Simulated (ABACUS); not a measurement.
CsAu:

```
Au Cs
1.0
     4.25800    0.00000    0.00000
     0.00000    4.25800    0.00000
     0.00000    0.00000    4.25800
Au Cs
1 1
Cartesian
  0.0000 0.0000 0.0000
  2.1290 2.1290 2.1290
```

* Program: ABACUS 3.10.1
* Task: single point
* Functional: PBEsol
* Potentials or basis: PseudoDojo NC SR 0.4.1 PBEsol standard
* Cutoff: 1034 eV
* Density cutoff: 4136 eV
* Basis: plane waves
* k mesh: 6 × 6 × 6
* Occupations: fermi-dirac, width 0.05 eV
* Spin: no spin polarisation

On this cell: pressure -0.9 GPa; largest force zero by symmetry; band gap on the k mesh 0.90 eV, indirect (least direct gap 1.54 eV).

The same run follows on a disturbed copy (atoms moved at random, drawn with an rms of 0.05 Å):

```
Au Cs
1.0
     4.25800    0.00000    0.00000
     0.00000    4.25800    0.00000
     0.00000    0.00000    4.25800
Au Cs
1 1
Direct
  0.99058 0.99502 0.00343
  0.50169 0.50580 0.48972
```

Problem. What does the disturbed cell give?

Solution. The energy moves by +1.4 meV/atom; pressure -0.9 GPa; largest force 0.059 eV/Å; band gap on the k mesh 0.92 eV, indirect (least direct gap 1.55 eV).

Forces on the atoms (eV/Å):
```
Au   0.032  0.031 -0.039
Cs  -0.032 -0.031  0.039
```

Caveats: spin-orbit coupling is left out, which moves the levels of the heavy elements.

A k mesh can miss the band edges.

Run times: of two timed runs behind this (PBEsol single point; inputs of 2 atoms), the shorter took 5.8 s of wall time and the longer 51 s, on 4 MPI ranks of Intel Xeon 6975P-C (Granite Rapids). Launch command: `OMP_NUM_THREADS=1 mpirun -np 4 abacus > log`. The hosts were shared, so the times are rough.
